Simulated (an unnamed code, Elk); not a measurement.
**CdS: computed DOS**

```cif
data_structure
_symmetry_space_group_name_H-M 'F-43m'
_symmetry_Int_Tables_number 216
_cell_length_a 5.8859
_cell_length_b 5.8859
_cell_length_c 5.8859
_cell_angle_alpha 90.000
_cell_angle_beta 90.000
_cell_angle_gamma 90.000
_cell_volume 203.91
loop_
_atom_site_label
_atom_site_type_symbol
_atom_site_symmetry_multiplicity
_atom_site_Wyckoff_symbol
_atom_site_fract_x
_atom_site_fract_y
_atom_site_fract_z
_atom_site_occupancy
Cd1 Cd 4 a 0.00000 0.00000 0.00000 1
S1 S 4 c 0.25000 0.25000 0.25000 1
```

The runs use the primitive cell with vectors (0.000, 2.943, 2.943), (2.943, 0.000, 2.943), (2.943, 2.943, 0.000) Å, to which the k mesh refers.

Structure from Materials Project entry mp-2469 (possibly hypothetical), not relaxed further.

Method: DFT, PBE, all-electron APW+lo, Dirac cores, scalar-relativistic bands (Elk 11.2.3 with local patches).

Sampling and basis: a Γ-centred 7×7×7 k mesh, Fermi–Dirac smearing of 0.0272 eV, R·Kmax = 8 on the mean sphere radius, lmax = 10, no spin polarisation; local orbitals for empty d or f shells were added to the species files; the unnamed code's LAPW agrees with Elk's plain run of this crystal within 0.15 eV in the gap (where the two part, Elk's levels and gaps are left out).

States per eV and cell, averaged over 0.4 eV, from -12.5 to 6.9 eV, with energies (bin centres) from the valence-band top; empty bins are left out. The partial columns, the largest 4 alone, are parts inside the muffin-tin spheres by angular momentum, or the part between the spheres (interstitial), summed over atoms of an element.

| E (eV) | total | Cd d | interstitial | S p | S s |
| --- | --- | --- | --- | --- | --- |
| -12.4 | 0.07 | 0.00 | 0.02 | 0.00 | 0.04 |
| -12.0 | 2.17 | 0.12 | 0.62 | 0.00 | 1.37 |
| -11.7 | 2.95 | 0.19 | 0.82 | 0.00 | 1.86 |
| -7.8 | 3.00 | 2.64 | 0.25 | 0.09 | 0.00 |
| -7.4 | 12.16 | 10.95 | 0.91 | 0.24 | 0.01 |
| -7.0 | 8.69 | 7.97 | 0.54 | 0.05 | 0.09 |
| -6.6 | 2.07 | 1.81 | 0.13 | 0.01 | 0.10 |
| -6.3 | 0.02 | 0.02 | 0.00 | 0.00 | 0.00 |
| -4.3 | 0.06 | 0.00 | 0.03 | 0.02 | 0.00 |
| -3.9 | 1.48 | 0.05 | 0.69 | 0.44 | 0.01 |
| -3.6 | 1.85 | 0.08 | 0.83 | 0.55 | 0.03 |
| -3.2 | 0.71 | 0.05 | 0.31 | 0.21 | 0.02 |
| -2.8 | 0.41 | 0.04 | 0.17 | 0.12 | 0.02 |
| -2.4 | 0.76 | 0.05 | 0.34 | 0.27 | 0.01 |
| -2.0 | 1.78 | 0.10 | 0.81 | 0.71 | 0.01 |
| -1.6 | 2.33 | 0.14 | 1.00 | 1.00 | 0.01 |
| -1.2 | 2.58 | 0.17 | 1.04 | 1.18 | 0.01 |
| -0.9 | 2.22 | 0.17 | 0.84 | 1.08 | 0.00 |
| -0.5 | 1.12 | 0.10 | 0.40 | 0.57 | 0.00 |
| -0.1 | 0.25 | 0.02 | 0.08 | 0.13 | 0.00 |
| 1.5 | 0.01 | 0.00 | 0.00 | 0.00 | 0.00 |
| 1.8 | 0.03 | 0.00 | 0.01 | 0.00 | 0.00 |
| 2.2 | 0.08 | 0.00 | 0.04 | 0.01 | 0.01 |
| 2.6 | 0.16 | 0.00 | 0.07 | 0.03 | 0.02 |
| 3.0 | 0.34 | 0.00 | 0.16 | 0.06 | 0.04 |
| 3.4 | 0.69 | 0.00 | 0.33 | 0.11 | 0.06 |
| 3.8 | 1.11 | 0.01 | 0.56 | 0.16 | 0.08 |
| 4.1 | 1.50 | 0.03 | 0.80 | 0.21 | 0.08 |
| 4.5 | 1.30 | 0.03 | 0.68 | 0.19 | 0.05 |
| 4.9 | 0.83 | 0.02 | 0.43 | 0.13 | 0.01 |
| 5.3 | 1.09 | 0.03 | 0.62 | 0.17 | 0.00 |
| 5.7 | 1.60 | 0.05 | 0.98 | 0.22 | 0.01 |
| 6.1 | 1.20 | 0.03 | 0.76 | 0.14 | 0.00 |
| 6.5 | 0.45 | 0.01 | 0.29 | 0.05 | 0.00 |
| 6.8 | 1.57 | 0.03 | 1.00 | 0.12 | 0.01 |

(1) Which of the resolved shells contributes most in the top eV of the valence band?

(2) Where is the centre of the filled Cd d states between -14 eV and the top of the filled states?

Results:

(1) S p, with 49 % of all states there; Cd d follows with 8 %.

(2) -7.09 eV from the valence-band top.

Wall time of the runs with 2 atoms in the input: unnamed code, 16 s on one thread (processor not recorded). The times give a sense of scale. Some hosts were shared, so the times are rough. The unnamed code was a development build.
